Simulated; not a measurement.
Method: DFT PBE, scalar-relativistic, plane waves, PAW. All cells share a 420 eV cutoff and Γ-centred k meshes spaced at most about 0.3 Å⁻¹ (about 0.25 or finer for metals, 2π included). No spin polarisation.

All energies are static (0 K, no zero-point motion).

Two relaxed structures of Be2Re:

A.

```xyz
6
Lattice="0.0000 3.0916 3.0916 3.0916 0.0000 3.0916 3.0916 3.0916 0.0000" Properties=species:S:1:pos:R:3 pbc="T T T"
Be    0.7729    0.7729    0.7729
Be    2.3187    2.3187    0.7729
Be    2.3187    0.7729    2.3187
Be    0.7729    2.3187    2.3187
Re    3.0916    3.0916    3.0916
Re    4.6375    4.6375    4.6375
```

B.

```xyz
12
Lattice="4.3737 0.0000 0.0000 -2.1868 3.7877 0.0000 0.0000 0.0000 7.1351" Properties=species:S:1:pos:R:3 pbc="T T T"
Be    0.0000    0.0000    0.0000
Be    0.0000    0.0000    3.5676
Be    2.1868    2.5081    1.7838
Be   -1.0786    3.1479    5.3513
Be    1.0786    3.1479    5.3513
Be    1.1082    0.6398    1.7838
Be    3.2655    0.6398    1.7838
Be    0.0000    1.2796    5.3513
Re    0.0000    2.5251    0.4426
Re    2.1868    1.2626    4.0102
Re    2.1868    1.2626    6.6925
Re    0.0000    2.5251    3.1249
```

Task: Which is lower in energy, and by how much?

Result: B is lower, by 10 meV/atom. A has the cubic Laves (C15) type, space group Fd-3m (No. 227), 9.9 Å³/atom and no gap on its mesh; B has the hexagonal Laves (C14) type, space group P6_3/mmc (No. 194), 9.9 Å³/atom and no gap. In A, Be has 6 Be at 2.19 Å and 6 Re at 2.56 Å; Re has 12 Be at 2.56 Å and 4 Re at 2.68 Å. In B, around Be on a site of symmetry -3m lie 6 Be at 2.20 Å and 6 Re at 2.56 Å; Be on a site of symmetry mm2 has 6 Be at 2.16–2.22 Å and 6 Re at 2.55–2.57 Å; around Re lie 12 Be at 2.55–2.57 Å and 4 Re at 2.68 Å. Origin: A, invented; B, reached from a Materials Project cell. Shaken at random and relaxed again, A came back. Checks on A: no imaginary mode at Γ (other wave vectors untested).

The k mesh leaves some 4 meV/atom of noise in the energy of each metallic cell. These runs have no spin–orbit coupling, which can matter for Re.
